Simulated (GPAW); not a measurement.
A run of GPAW 26.7.0 is set up as follows.

Contents of run.py:

```python
from ase import Atoms
from ase.dft.bandgap import bandgap
from ase.io import write
from ase.units import GPa
from gpaw import GPAW, PW

atoms = Atoms(['In', 'Ga', 'N', 'N'],
              cell=[[3.3992882054, 0.0, 0.0],
                    [-1.6996441027, 2.9438699407, 0.0],
                    [0.0, 0.0, 5.551613]],
              scaled_positions=[[0.0, 0.0, 0.998402],
                                [0.6666666667, 0.3333333333, 0.495356],
                                [0.0, 0.0, 0.602224],
                                [0.6666666667, 0.3333333333, 0.145617]],
              pbc=True)

calc = GPAW(mode=PW(600),
            xc='LDA',
            kpts={'size': (7, 7, 4), 'gamma': True},
            occupations={'name': 'fermi-dirac', 'width': 0.05},
            nbands=25,
            maxiter=120,
            txt='gpaw.txt')
atoms.calc = calc
energy = atoms.get_potential_energy()
forces = atoms.get_forces()
stress = atoms.get_stress()
calc.write('gs.gpw')
write('result.traj', atoms)
print(f'Energy: {energy:.6f} eV')
print('Forces (eV/A):')
print(forces.round(4))
print('Stress (GPa):', (stress / GPa).round(3))
print('Fermi level:', round(calc.get_fermi_level(), 4), 'eV')
print(f'Gap: {bandgap(calc)[0]:.4f} eV, direct: {bandgap(calc, direct=True)[0]:.4f} eV')
```

Potentials or basis: the program's PAW data sets (release 1.2.1) made for this functional, pw.

The run is started by

```bash
$ OMP_NUM_THREADS=1 python run.py
```

Task: Estimate the largest force.

Result: 0.565 eV/Å.

Task: What does it give for the pressure?

Result: -13.2 GPa.

Task: Estimate the band gap on the k mesh.

Result: 0.21 eV, direct.

Forces on the atoms (eV/Å):
```
In   0.000  0.000  0.081
Ga   0.000  0.000  0.194
N    0.000  0.000  0.290
N    0.000  0.000 -0.565
```

Caveat: the cutoff is short for stress and forces, so pressures can be off by a GPa or more; spin-orbit coupling is left out, which moves the levels of the heavy elements. A hybrid or GW would open this gap; LDA tends to underestimate it.

A run of the LDA single point behind this (4 atoms in its input) needed 10 s on one thread of Intel Xeon 6975P-C (Granite Rapids). The host was shared, so the time is rough.
